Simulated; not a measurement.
A surface is cut from this relaxed crystal of Hf2S:

```
Hf S
1.0
     3.38818    0.00000    0.00000
    -1.69409    2.93425    0.00000
     0.00000    0.00000   11.80504
Hf S
4 2
Direct
  0.66667 0.33333 0.89940
  0.33333 0.66667 0.39940
  0.66667 0.33333 0.60060
  0.33333 0.66667 0.10060
  0.00000 0.00000 0.75000
  0.00000 0.00000 0.25000
```

Miller indices refer to the conventional cell of P6_3/mmc (No. 194), a = 3.388 Å, b = 3.388 Å, c = 11.805 Å, α = 90.00°, β = 90.00°, γ = 120.00°.

The (100) slab of 12 planes, 10.8 Å thick with 15 Å of vacuum as cut; outer planes Hf (top) and S (bottom).

Computed with DFT PBE, scalar-relativistic, plane waves, PAW. Settings: cutoff 420 eV, Γ-centred mesh 10×3×1 on the computed 24-atom cell, Gaussian smearing of 0.10 eV; no spin polarisation. A dipole correction removes the field between periodic images along c.

The slab's middle planes relax by over 3 % too, so it holds no bulk-like region.

With the atoms at the bulk's places:

* Surface energy (mean of both faces): 2.16 J/m²
* Work function: 3.87 eV (top), 4.69 eV (bottom)
* Dipole of the slab along +c, per cell: 0.18 e·Å

(1) What changes when all atoms relax within this surface cell and its symmetry?

Spin-orbit coupling is left out, which matters for the bands of heavy elements.

## Answers

(1) The energy falls by 0.147 J/m² a face, and the largest move is 0.22 Å.

```
Surface energy (mean of both faces)   : 2.01 J/m²
Work function                         : 3.77 eV (top), 4.75 eV (bottom)
Dipole of the slab along +c, per cell : 0.22 e·Å
```

| plane (bottom to top) | atoms | spacing to next, bulk (Å) | relaxed (Å) | change (%) | rumpling (Å) |
| --- | --- | --- | --- | --- | --- |
| 1 | S2 | 0.978 | 1.124 | +14.9 | 0.065 |
| 2 | Hf2 | 0.978 | 0.661 | -32.4 | 0.000 |
| 3 | Hf2 | 0.978 | 1.213 | +24.0 | 0.000 |
| 4 | S2 | 0.978 | 0.996 | +1.9 | 0.093 |
| 5 | Hf2 | 0.978 | 0.835 | -14.7 | 0.000 |
| 6 | Hf2 | 0.978 | 1.045 | +6.8 | 0.000 |
| 7 | S2 | 0.978 | 1.025 | +4.8 | 0.165 |
| 8 | Hf2 | 0.978 | 0.814 | -16.8 | 0.000 |
| 9 | Hf2 | 0.978 | 1.133 | +15.9 | 0.000 |
| 10 | S2 | 0.978 | 0.907 | -7.2 | 0.340 |
| 11 | Hf2 | 0.978 | 0.895 | -8.5 | 0.000 |
| 12 | Hf2 |  |  |  | 0.000 |

Wall times, where recorded: PBE single point (2 runs, 6 to 24 atoms), 37 s to 4 min each on 2 threads of Intel Xeon at 2.7 GHz; PBE cell relaxation (6 atoms), 4.1 min on one thread of Intel Xeon Platinum 8175M (Skylake/Cascade Lake); PBE relaxation (24 atoms), 42 min on 2 threads of Intel Xeon at 2.7 GHz. Launch command of the longest: `dft run input.yaml --threads 2 --pin off --max-ram 5120MiB --backend cpu --events-out ev --progress --plain --runs-dir out`. Each time covers all that its run computed. The hosts were shared, and the program was a development build.
